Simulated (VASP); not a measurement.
VS:

```xyz
4
Lattice="3.3400 0.0000 0.0000 -1.6700 2.8925 0.0000 0.0000 0.0000 5.7850" Properties=species:S:1:pos:R:3 pbc="T T T"
V     0.0000    0.0000    2.8925
V     0.0000    0.0000    0.0000
S     1.6700    0.9642    4.3388
S     0.0000    1.9283    1.4463
```

Program: VASP 6.6.1. Alike in all runs: cell as given; k mesh 9 × 9 × 5; cutoff (eV) 520.

Q: Order these runs on this cell by their pressure, lowest first.
A. level PBE+D4+U; potentials or basis VASP PAW PBE potentials, release 54 (V_sv, S); spin collinear, random start; U V d U = 8 eV; fixed moment (μB) 4; smearing fermi-dirac 0.1 eV
B. level r2SCAN; potentials or basis VASP PAW PBE potentials, release 64 (V_sv, S); spin collinear, ferromagnetic start; smearing fermi-dirac 0.1 eV; other keys IMIX = 1; AMIX = 0.4; PREC = Normal
C. level MS2; potentials or basis VASP PAW PBE potentials, release 64 (V_sv, S); spin collinear, antiferromagnetic start; smearing fermi-dirac 0.05 eV

A: B (11.7 GPa), C (16.5 GPa), A (40.0 GPa).

Caveats: the PAW data sets were made with another functional, which shifts forces and pressure a little (some runs); so large a pressure means that the cell lies far from this level's equilibrium, or that cutoff or potentials fall short (some runs); the potentials were made for another functional, which shifts forces and pressure (some runs); the moment is held away from its start (some runs); the pressure on the cell as given is tens of GPa (some runs); the total moment is fixed, so each spin has its own Fermi level (some runs).

Time and hardware: 3 timed runs behind this (inputs of 4 atoms) needed 3.5 to 11 min of wall time each, on one MPI rank of Intel Xeon Platinum 8375C (Ice Lake). Among them: MS2 single point, 11 min. The hosts were shared with other jobs, which can slow a run.
